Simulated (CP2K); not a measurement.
The system is NbB2.

```
CELL_PARAMETERS angstrom
3.08600 0.00000 0.00000
-1.54300 2.67255 0.00000
0.00000 0.00000 3.30600
ATOMIC_POSITIONS crystal
Nb 0.00000 0.00000 0.00000
B 0.66667 0.33333 0.50000
B 0.33333 0.66667 0.50000
```

Base run:

* Program: CP2K 2026.2
* Functional: PBEsol
* Potentials or basis: POTENTIAL_UZH Nb GTH-PBE-q13, B GTH-PBE-q3; TZVP-MOLOPT-PBE-GTH basis
* Density cutoff: 9184 eV
* k mesh: 10 × 10 × 8
* Occupations: fermi-dirac, width 0.05 eV
* Spin: no spin polarisation

Its results: band gap on the k mesh none (metal or under the smearing width); pressure 3.4 GPa.

The run is repeated on the same cell with these changes: functional from PBEsol to LDA. What comes out?

Band gap on the k mesh none (metal or under the smearing width); pressure 1.6 GPa.

LDA binds more tightly than PBEsol, so the same cell stands under less pressure.

Caveats: the potentials were made for another functional, which shifts forces and pressure; the basis of atomic orbitals isn't converged, which shifts pressures, moduli and gaps.

Wall-clock times with 3 atoms in the input: LDA band structure, 1.9 min; PBEsol band structure, 2 min. They ran on one thread of Arm Neoverse V1. Launch command: `OMP_NUM_THREADS=1 cp2k.psmp -i nbb2_bands.inp -o nbb2_bands.out`. Each time covers all that its run computed. The hosts were shared with other jobs.
